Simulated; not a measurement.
## Relaxing lutetium (hcp)

The calculation used an electronic-structure code, DFT, BLYP, plane waves (420 eV) with PAW, scalar-relativistic. The PAW files were generated under PBE, with cores re-solved for the functional.

k-point mesh 10×10×6, Fermi-Dirac smearing 0.1 eV, no spin polarisation. Cell and atoms relax.

Starting structure:

```yaml
crystal:
  lattice:
    - [3.5030984446, 0.0, 0.0]
    - [-1.7515492223, 3.033772245, 0.0]
    - [0.0, 0.0, 5.5509]
  atoms:
    - { symbol: Lu, position: [0.3333333333, 0.6666666667, 0.25] }
    - { symbol: Lu, position: [0.6666666667, 0.3333333333, 0.75] }
hamiltonian:
  xc: blyp
  pseudopotentials:
    kind: paw
    paw:
      Lu: "pseudopotentials/Lu.paw"
basis:
  ecutwfc: 420
  fft_grid_basis: typed
kpoints:
  mp_grid: { grid: [10, 10, 6], shift: [0, 0, 0] }
magnetization:
  spin_polarized: false
scf:
  occupations: { method: fermi_dirac, width: 0.1 }
relax:
  max_steps: 60
  f_tol: 0.01
  cell: {}
```

Q: What cell does the relaxation end in?

A: P6_3/mmc with a = 3.538 Å, c = 5.507 Å (c/a = 1.557); 29.85 Å³ per atom against 29.50 at the start (1.2 %).

Q: How much energy does the relaxation gain?

A: 1.9 meV per atom.

Path of the relaxation (the plane waves are chosen anew near the end, which can shift the energy a little):

```json
{"step": "0", "E − E(final) (meV/atom)": "1.88", "V (Å³/atom)": "29.496", "P (GPa)": "0.56", "max force (eV/Å)": "0.000"}
{"step": "1", "E − E(final) (meV/atom)": "0.19", "V (Å³/atom)": "29.897", "P (GPa)": "-0.07", "max force (eV/Å)": "0.000"}
{"step": "2", "E − E(final) (meV/atom)": "0.10", "V (Å³/atom)": "29.852", "P (GPa)": "0.00", "max force (eV/Å)": "0.000"}
{"step": "3", "E − E(final) (meV/atom)": "0.00", "V (Å³/atom)": "29.852", "P (GPa)": "0.00", "max force (eV/Å)": "0.000"}
```

The BLYP relaxation behind this (2 atoms in its input) needed 33 s of wall time on one thread (processor not recorded). The program was a development build.
